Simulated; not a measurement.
## CaPb3: what symmetry allows forces and stress to be

```yaml
crystal:
  lattice:
    - [4.92685, 0.03561, 0.04891]
    - [0.03561, 4.95943, -0.03561]
    - [0.04891, -0.03561, 4.92685]
  atoms:
    - { symbol: Ca, position: [0.99423, 0.00000, 0.99423] }
    - { symbol: Pb, position: [0.00380, 0.48697, 0.51854] }
    - { symbol: Pb, position: [0.48343, 0.00000, 0.48343] }
    - { symbol: Pb, position: [0.51854, 0.51303, 0.00380] }
```

These are results of DFT PBEsol, scalar-relativistic, plane waves, PAW, not measurements.

Settings: cutoff 420 eV, Γ-centred mesh 8×8×8 on the computed 4-atom cell, Gaussian smearing of 0.10 eV; no spin polarisation.

This distorted cell has space group C2, with 2 operations.

Without a calculation: in which directions can each atom feel a force?

A force must be left unchanged by every operation that keeps its atom in place, so it lies in the space that those operations leave fixed. Atoms that the group maps onto each other feel forces of one size.
| atom | site symmetry | operations at the site | equivalent to atom | allowed force (Cartesian) |
| --- | --- | --- | --- | --- |
| Ca1 | 2 | 2 | 1 | along (0.71, 0.00, 0.71) |
| Pb2 | 1 | 1 | 2 | any direction |
| Pb3 | 2 | 2 | 3 | along (0.71, 0.00, 0.71) |
| Pb4 | 1 | 1 | 2 | any direction |

That leaves 5 independent force components of 12, tied by 1 condition that the forces sum to zero, so 4 remain. A relaxation in this cell that keeps the symmetry moves the atoms in these directions alone.

And the stress tensor?

It must be invariant under the point group, which leaves 4 independent components: xx = zz. Further linear relations between components hold in this frame.

Do the computed values obey this?

Yes. Forces (eV/Å):
```
Ca1  0.082  0.000  0.082
Pb2  0.016  0.140 -0.230
Pb3  0.132  0.000  0.132
Pb4 -0.230 -0.140  0.016
```

Stress (GPa, compression positive, xx yy zz yz xz xy): -1.50 -1.58 -1.50 0.30 -0.47 -0.30. The program imposes the same operations on density, forces and stress, so this confirms the analysis and is no independent test of the calculation.

Spin–orbit coupling is left out, which can shift energies with elements as heavy as these.

The PBEsol single point behind this (4 atoms in its input) needed 48 s of wall time on one thread (processor not recorded). The program was a development build.
